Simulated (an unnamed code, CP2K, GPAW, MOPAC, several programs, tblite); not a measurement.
Many methods on one cell: GaAgTeSe (I2_12_12_1)

GaAgTeSe (I2_12_12_1) from a database of computed structures, relaxed with r2SCAN in the unnamed code, was computed with several methods. Space group I2_12_12_1 (No. 24), orthorhombic; a = 6.099 Å, b = 6.309 Å, c = 11.519 Å in the conventional setting, 27.70 Å³ an atom. Around Ga lie 2 Se at 2.45 Å and 2 Te at 2.62 Å; around Ag lie 2 Se at 2.69 Å and 2 Te at 2.77 Å; around Te lie 2 Ga at 2.62 Å and 2 Ag at 2.77 Å; around Se lie 2 Ga at 2.45 Å and 2 Ag at 2.69 Å. Calculated for a static, non-magnetic cell.

```cif
data_structure
_symmetry_space_group_name_H-M 'P 1'
_symmetry_Int_Tables_number 1
_cell_length_a 7.2402
_cell_length_b 7.2402
_cell_length_c 7.2402
_cell_angle_alpha 130.184
_cell_angle_beta 128.339
_cell_angle_gamma 74.600
_cell_volume 221.61
loop_
_atom_site_label
_atom_site_type_symbol
_atom_site_fract_x
_atom_site_fract_y
_atom_site_fract_z
_atom_site_occupancy
Ga1 Ga 0.13142 0.38142 0.75000 1
Ga2 Ga 0.36858 0.11858 0.25000 1
Ag1 Ag 0.63972 0.88972 0.75000 1
Ag2 Ag 0.86028 0.61028 0.25000 1
Te1 Te 0.25000 0.01399 0.76399 1
Te2 Te 0.75000 0.48601 0.73601 1
Se1 Se 0.46199 0.75000 0.21199 1
Se2 Se 0.03801 0.25000 0.28801 1
```

Gaps and times are for a single point on this cell; volume and bulk modulus come from each method's own relaxation or energy curve at fixed shape, which is too stiff where a cell has free coordinates or axes. Times are rough, from shared hosts (AMD EPYC 9R45 96-Core Processor), and each method has its own mesh and cell size. A double dagger marks a value from a curve with shape and coordinates held. PM7 (MOPAC) and PM6 (MOPAC): levels, charges or heat of formation failed a check of plausibility, so no values are given. A star marks a curve whose lowest point is an end point. PM6 (MOPAC), PM7 (MOPAC), GFN1-xTB (tblite), GFN2-xTB (tblite) treat a cluster of cells at its zone centre, which samples few k points: where these miss a band edge, the gap comes out too large for that reason alone. Gaps from k meshes are read at a limited set of points (mesh, symmetry points, PBE's band edges), so each method's own least gap may be somewhat smaller. xTB and the PM methods were fitted mostly to molecules, and can miss a solid's gap by electronvolts. Minimal bases can be far off for gaps. GLLB-SC's gap includes the derivative discontinuity. d marks a direct gap, i an indirect one (no mark: not told apart), a dash a value that wasn't computed or didn't pass its checks.

| method | kind | gap (eV) | own volume (Å³/atom) | bulk modulus (GPa) | atoms computed | processor time |
| --- | --- | --- | --- | --- | --- | --- |
| PM7 (MOPAC) | semi-empirical | – | – | – | 64 | – |
| light PBE (260 eV, its own mesh) | light plane-wave | 0.33 d | – | – | 8 | 3 s |
| GFN1-xTB (tblite) | tight binding | 0.71 | 26.90‡ | 67‡ | 64 | – |
| GFN2-xTB (tblite) | tight binding | 2.03 | 30.76*‡ | – | 64 | – |
| PM6 (MOPAC) | semi-empirical | – | – | – | 64 | – |
| PBE | semilocal | 0.34 d | 28.62 | 46‡ | 8 | 24 s |
| PBE/SZV (CP2K) | small basis | 0.29 d | – | – | 8 | – |
| r2SCAN | semilocal | 0.79 d | 27.70 | 53‡ | 8 | 49 s |
| PBE/DZVP (CP2K) | small basis | 0.34 d | – | – | 8 | – |
| GLLB-SC (GPAW) | model potential | 0.98 | – | – | 8 | – |

Against r2SCAN (0.79 eV) the nearest gap at the points sampled is that of GFN1-xTB (tblite) (-0.08 eV) and the farthest that of GFN2-xTB (tblite) (+1.24 eV). r2SCAN is only a yardstick of convenience: semilocal gaps usually lie below measured ones, which GLLB-SC and hybrids aim to mend.

Volumes against r2SCAN's: PBE +3.3 %.

Spin-orbit coupling is left out, which matters wherever the heavy atoms make up the band edges.
